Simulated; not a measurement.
# ZnAg: further runs on the relaxed cell

An exercise on one series of results from a longer session: the logs are not shown, and one member is left open.

Computed with an electronic-structure code (DFT PBE, scalar-relativistic, plane waves, PAW, unless a step's input says otherwise).

## Starting point

Symmetry: Pm-3m, No. 221, cubic system. Conventional cell: a = 3.183 Å, b = 3.183 Å, c = 3.183 Å, α = 90.00°, β = 90.00°, γ = 90.00°. Zn (site symmetry m-3m) has 8 Ag at 2.76 Å as nearest neighbours. Around Ag (site symmetry m-3m) lie 8 Zn at 2.76 Å.

As a file:

```xyz
2
Lattice="3.1825 0.0000 0.0000 0.0000 3.1825 0.0000 0.0000 0.0000 3.1825" Properties=species:S:1:pos:R:3 pbc="T T T"
Zn    1.5913    1.5913    1.5913
Ag    0.0000    0.0000    0.0000
```

It is the result of an earlier relaxation at this level (volume 16.12 Å³/atom; gap on the mesh: none (metal)).

Set-up of the first run:

Input file input.yaml:

```yaml
crystal:
  lattice:
    - [3.1825055677, 0.0, 0.0]
    - [0.0, 3.1825055677, 0.0]
    - [0.0, 0.0, 3.1825055677]
  atoms:
    - { symbol: Zn, position: [0.5, 0.5, 0.5] }
    - { symbol: Ag, position: [0.0, 0.0, 0.0] }
basis:
  ecutwfc: 420
kpoints:
  mp_grid: { grid: [14, 14, 14] }
  band_path:
    path:
      - [[0.0, 0.0, 0.0], [0.0, 0.5, 0.0], [0.5, 0.5, 0.0], [0.0, 0.0, 0.0], [0.5, 0.5, 0.5], [0.0, 0.5, 0.0]]
      - [[0.5, 0.5, 0.5], [0.5, 0.5, 0.0]]
    npoints: 14
hamiltonian:
  xc: pbe
scf:
  occupations: { method: gaussian, width: 0.1 }
  n_extra_bands: 6
output:
  forces: true
  stress: true
  eigenvalues: true
  populations: true
  dos: { projected: true, de: 0.02, nscf_kmesh: { grid: [21, 21, 21] } }
  bader: true
  write_density: true
  write_potential: true
  elf: true
  volumetric_format: npy
```

Started as:

```bash
dft run input.yaml --threads 1 --pin off --max-ram 2560MiB --backend cpu --events-out ev --progress --plain --runs-dir out
```

Among the steps run: Bands, states and charges; Back to the database's cell; The cell scaled to 0.97 of its volume; The cell scaled to 1.03 of its volume; The cell scaled to 0.94 of its volume; Volume × 1.06; Point at V/V0 = 0.91; Point at V/V0 = 1.10; Volume × 0.88.

One of the session's tables, all rows but one given; the rest of the session is left out.

It belongs to the step «Energy against volume». 

```
volume (Å³/atom)  energy above the lowest point (meV/atom)  pressure (GPa)
          14.183                                      87.8           16.76
          14.666                                         ?               ?
          15.150                                      18.8            6.76
          15.633                                       4.3            3.03
          16.117                                       0.0           -0.03
          16.600                                       4.1           -2.54
          17.084                                      15.1           -4.58
          17.728                                      38.1           -6.70
```

**Question.** Estimate the row for volume (Å³/atom) = 14.666.

Worked estimate for «energy above the lowest point (meV/atom)». A straight line through the neighbours (14.183, 87.8) and (15.150, 18.8) gives 87.8 + (18.8 − 87.8) × (14.666 − 14.183) / (15.150 − 14.183) = 53.3; a parabola fitted to 3 rows on both sides gives 46.7.

As computed: energy above the lowest point (meV/atom): 45.8; pressure (GPa): 11.28. In «energy above the lowest point (meV/atom)» the line misses by +7.5 and the parabola by +0.9.

Wall times with 2 atoms in the input, where recorded: PBE single point (9 runs), 4.4 to 32 s each on one thread of AMD EPYC 7R43 (Zen 3); PBE cell relaxation, 11 s on one thread of Intel Xeon Platinum 8559C (Emerald Rapids). Each time covers all that its run computed. The hosts were shared, and the program was a development build.
